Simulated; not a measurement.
NiO2:

```
Ni O
1.0
     1.40213    0.80952    6.97429
    -1.40213    0.80952    6.97429
     0.00000   -1.61904    6.97429
Ni O
1 2
Direct
  0.00000 0.00000 0.00000
  0.37879 0.37879 0.37879
  0.62121 0.62121 0.62121
```

The cell comes from a database or a generator and needn't be the stable form of this composition.

- Program: an electronic-structure code
- Task: single point
- Functional: PBE
- Potentials or basis: all-electron LAPW, scalar-relativistic
- Cutoff: 474 eV (chosen from the basis error)
- Basis error allowed: 0.001 eV/atom
- k mesh: 11 × 11 × 11
- Occupations: fermi-dirac, width 0.05 eV
- Spin: collinear spin, ferromagnetic start
- Starting moments: [1.0, 0.0, 0.0] μB

On this cell: pressure 0.9 GPa; largest force 0.031 eV/Å; net moment 0.00 μB per cell; band gap on the k mesh 1.33 eV, indirect (least direct gap 1.58 eV).

The same run follows on a disturbed copy (atoms moved at random, drawn with an rms of 0.05 Å):

```xyz
3
Lattice="1.4021 0.8095 6.9743 -1.4021 0.8095 6.9743 0.0000 -1.6190 6.9743" Properties=species:S:1:pos:R:3 pbc="T T T"
Ni   -0.0320    0.0082    0.0522
O     0.0260    0.0275    7.9121
O     0.0051   -0.0250   12.9641
```

Task: What does the disturbed cell give?

Result: The energy moves by +43.7 meV/atom; pressure 0.8 GPa; largest force 2.656 eV/Å; net moment 0.00 μB per cell; band gap on the k mesh 1.18 eV, indirect (least direct gap 1.39 eV).

Forces on the atoms (eV/Å):
```
Ni   1.233  0.011 -2.352
O   -0.886 -0.361  1.091
O   -0.347  0.350  1.261
```

Stress tensor (GPa, compression positive):
```
 2.67  0.86 -1.43
 0.86  0.97 -2.30
-1.43 -2.30 -1.18
```

Caveats: an odd mesh through Γ misses points on the zone boundary, where band edges often lie; the starting moments weren't kept.

Of two timed runs behind this (PBE single point; inputs of 3 atoms), the shorter needed 35 s of wall time and the longer 6 min, on 4 threads of Intel Xeon Platinum 8488C (Sapphire Rapids). Launch command: `dft run input.yaml --threads 4 --pin off --max-ram 10240MiB --backend cpu --events-out ev --progress --plain --runs-dir out`. The hosts were shared, so the times are rough. The program was a development build.
